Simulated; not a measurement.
The system is Na.

```
Na
1.0
     3.76700    0.00000    0.00000
    -1.88350    3.26232    0.00000
     0.00000    0.00000    6.15400
Na
2
Direct
  0.66667 0.33333 0.75000
  0.33333 0.66667 0.25000
```

This isn't the form of Na at room conditions, which is bcc.

Base run:

- Program: an electronic-structure code
- Functional: LDA
- Potentials or basis: all-electron LAPW, scalar-relativistic
- Cutoff: 72 eV (chosen from the basis error)
- Basis error allowed: 0.001 eV/atom
- k mesh: 8 × 8 × 5
- Occupations: fermi-dirac, width 0.05 eV
- Spin: no spin polarisation

Its results: pressure -0.9 GPa.

Task: The run is repeated on the same cell with these changes: functional from LDA to r2SCAN. What comes out?

Result: Pressure 0.0 GPa.

Timing: of two timed runs behind this (inputs of 2 atoms), the shorter took 3 s of wall time and the longer 3.9 s, on one thread of Arm Neoverse V1. The hosts were shared, so the times are rough. The program was a development build.
